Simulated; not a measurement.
GaN with Mg replacing Ga: Gradients around a point defect

Defect: Mg replacing Ga, cell charge -1, 48 atoms; a supercell of GaN (wurtzite type, P6_3mc) built from a structure deposited in the COD, with the ions relaxed around the defect (PBE).

```
Mg Ga N
1.0
     6.36000    0.00000    0.00000
    -4.77000    8.26188    0.00000
     0.00000    0.00000   10.33200
Mg Ga N
1 23 24
Cartesian
  -0.0014 1.8442 -0.0111
  -0.0004 1.8351 5.1611
  -1.5797 4.5819 -0.0128
  -1.5926 4.5899 5.1612
  -3.1719 7.3670 -0.0155
  -3.1786 7.3437 5.1618
  3.1794 1.8069 -0.0226
  3.1804 1.8352 5.1631
  1.5817 4.5951 -0.0161
  1.5933 4.5921 5.1612
  -0.0100 7.3524 -0.0211
  -0.0015 7.3408 5.1627
  1.5789 0.9274 2.5775
  1.5965 0.9169 7.7636
  0.0010 3.6576 2.5790
  0.0005 3.6800 7.7585
  -1.5905 6.4255 2.5685
  -1.5924 6.4233 7.7575
  4.7810 0.9248 2.5754
  4.7632 0.9141 7.7641
  3.1799 3.6664 2.5632
  3.1807 3.6687 7.7526
  1.5903 6.4281 2.5661
  1.5921 6.4264 7.7535
  -0.0004 1.8372 2.0174
  -0.0009 1.8365 7.1096
  -1.5891 4.5889 1.9460
  -1.5963 4.5916 7.1010
  -3.1782 7.3456 1.9452
  -3.1795 7.3391 7.1014
  3.1802 1.8313 1.9443
  3.1806 1.8424 7.0974
  1.5900 4.5921 1.9434
  1.5974 4.5932 7.1021
  -0.0021 7.3418 1.9411
  -0.0007 7.3341 7.1038
  1.5954 0.9139 4.5368
  1.6334 0.8907 9.6695
  0.0010 3.6811 4.5386
  0.0038 3.7493 9.6668
  -1.5909 6.4240 4.5202
  -1.6017 6.4104 9.6979
  4.7645 0.9113 4.5361
  4.7248 0.8815 9.6707
  3.1797 3.6714 4.5165
  3.1790 3.6676 9.6974
  1.5908 6.4274 4.5193
  1.5995 6.4386 9.6963
```

Atoms are numbered from 1 in the order listed; like atoms form one site, named after its first atom.

The defect sits at fractional position (0.1672, 0.2232, 0.9989).

Level of theory: DFT, PBE, plane waves and PAW, scalar-relativistic, 420 eV cutoff, Γ-centred 4×3×2 k-points, Fermi–Dirac smearing 0.01 eV, cell charge -1.

C_Q = eQV_zz/h, which is 24.18 MHz for Q = 1 b and V_zz = 10²¹ V/m²; η = (V_xx − V_yy)/V_zz.

Moments used: Q(25Mg) = 199.4 mb; Q(14N) = 20.44 mb; Q(69Ga) = 171.0 mb.

The last gradient column comes from a run on the pure host: its own cell of 4 atoms at the same lattice, PBE, 12×12×7 k-points, ions relaxed with PBE. Small differences can come from the two k-meshes. Its pressure is 7 GPa.

(1) List the sites by distance from the defect with their parameters.

Answers

(1) The run is not spin-polarised.

| site | atoms alike | distance (Å) | V_zz (10²¹ V/m²) | η | C_Q (MHz) | V_zz (η) in the pure host |
| --- | --- | --- | --- | --- | --- | --- |
| Mg | 1 | 0.00 | 0.35 | 0.07 | 1.70 | Ga 0.42 (0.00) |
| N38 | 1 | 2.00 | -4.14 | 0.13 | -2.05 | 0.024 (0.00) |
| N44 | 1 | 2.00 | -4.15 | 0.09 | -2.05 | 0.024 (0.00) |
| N40 | 1 | 2.01 | -4.05 | 0.05 | -2.00 | 0.024 (0.00) |
| N25 | 1 | 2.03 | -3.90 | 0.02 | -1.93 | 0.024 (0.00) |
| Ga16 | 1 | 3.15 | -2.68 | 0.11 | -11.1 | 0.42 (0.00) |
| Ga20 | 1 | 3.15 | -2.96 | 0.14 | -12.2 | 0.42 (0.00) |
| Ga14 | 1 | 3.15 | -2.94 | 0.13 | -12.2 | 0.42 (0.00) |
| Ga3 | 1 | 3.16 | -2.65 | 0.90 | -10.9 | 0.42 (0.00) |
| Ga6 | 1 | 6.06 | -0.44 | 0.72 | -1.81 | 0.42 (0.00) |
| N41 | 1 | 6.64 | 0.060 | 0.55 | 0.030 | 0.024 (0.00) |

The nearest sites are listed, then the nearest (where missing) and the farthest of each element: 11 of 48 sites, with |V_zz| up to 3.91 on the others.

Against the pure host, among the host's own atoms, the gradient tensor moves most on N44 at 2.00 Å, by 4.14 along its most changed direction (V_zz from 0.024 to -4.15); on N41, the farthest listed (6.64 Å), it moves by 0.07. On Ga3 and Ga6 the largest value lies along another axis than in the host, so the two V_zz can't be compared directly. On Ga16, Ga20 and Ga14 the defect's part outweighs the host's, and V_zz turns sign along the same axis.

The impurity has 4 N at 2.00–2.03 Å; also 1 N at 3.21 Å.

The defect repeats with the cell of 48 atoms, so it feels its images. Ga6 and N41 lie about as near to a second image as to the first, so V_zz and η there (zeros too) aren't those beside a lone defect. The shape of the repeated cell lowers the symmetry of the defect's site from 3m to 1, so η and the spread among like neighbours partly reflect the cell. A uniform background compensates the cell's charge. The cell keeps the host's lattice, and with the defect in it the PBE pressure is 7 GPa (in a charged cell this depends on the convention for the mean potential). Where η is near 1 the sign of V_zz means little.

Of two timed runs behind this (inputs of 4 to 48 atoms), the shorter took 47 s of wall time and the longer 4.8 min, on 1 to 4 threads of AMD EPYC 7B13 (Zen 3) or Arm Neoverse N1. Launch command of the longer: `dft run input.yaml --threads 4 --pin off --max-ram 8192MiB --backend cpu --events-out ev --progress --plain --runs-dir out`. The machines were shared, so the times are rough. The program was a development build.
